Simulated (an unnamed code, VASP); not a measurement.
## Fe: VASP beside the unnamed code

File INCAR:

```
SYSTEM = Fe
ALGO = Normal ; EDIFF = 1E-6
EDIFFG = -0.01 ; ENCUT = 600
GGA = PE ; IBRION = 2
ISIF = 3 ; ISMEAR = 0
LASPH = .TRUE. ; LCHARG = .FALSE.
LREAL = .FALSE. ; LWAVE = .FALSE.
NELM = 100 ; NSW = 80
PREC = Accurate ; SIGMA = 0.1
```

File KPOINTS:

```
k-points
0
G
  18 18 12
  0 0 0
```

File POSCAR:

```
Fe
1.0
    2.4576278266      0.0000000000      0.0000000000
   -1.2288139133      2.1283681309      0.0000000000
    0.0000000000      0.0000000000      3.8954768915
Fe
2
Direct
    0.6666666667      0.3333333333      0.7500000000
    0.3333333333      0.6666666667      0.2500000000
```

Input for the unnamed code:

```yaml
crystal:
  lattice:
    - [2.4576278266, 0.0, 0.0]
    - [-1.2288139133, 2.1283681309, 0.0]
    - [0.0, 0.0, 3.8954768915]
  atoms:
    - { symbol: Fe, position: [0.6666666667, 0.3333333333, 0.75] }
    - { symbol: Fe, position: [0.3333333333, 0.6666666667, 0.25] }
basis:
  ecutwfc: 420
kpoints:
  mp_grid: { grid: [18, 18, 12] }
hamiltonian:
  xc: pbe
scf:
  occupations: { method: gaussian, width: 0.1 }
output:
  forces: true
  stress: true
  eigenvalues: true
relax:
  adjacent_minimum: "off"
  f_tol: 0.01
  max_steps: 60
  cell: { stress_tol: 0.1 }
```

Alike in both runs: task relaxation of cell and atoms; functional PBE; k mesh 18 × 18 × 12; occupations gaussian, width 0.1 eV; no spin polarisation.

```csv
,VASP,unnamed code
version,VASP 6.6.1,unnamed code
potentials or method,"VASP PAW PBE potentials, release 64 (Fe)","scalar-relativistic, plane waves, PAW"
plane-wave cutoff (eV),600,420
valence electrons in the cell,16,32
```

```csv
,VASP,unnamed code,unnamed code less VASP
"gap on the k mesh at the Fermi level, each at its own relaxed structure (eV)",none,none,-
relaxed volume (Å³/atom),10.17,10.20,+0.026
relaxed cell length with the largest relative difference (Å),3.887,3.891,+0.0040
```

A gap of «none» marks a metal or a gap that the smearing closes. The two sets of potentials don't hold the same shells in valence.

Caveats: the run has no spin polarisation. Spin polarisation is off, so any magnetic state and its effect on volume and gap are missing.

Run times:

- unnamed code: 23 s of wall time on 1 thread of an Arm Neoverse V2, started by `dft run input.yaml --threads 1 --pin off --max-ram 2560MiB --backend cpu --events-out ev --progress --plain --runs-dir out`.

Each run was timed once on a host shared with other jobs, which can slow it. The unnamed code's time covers its whole relaxation, of 4 steps. The unnamed code was a development build.
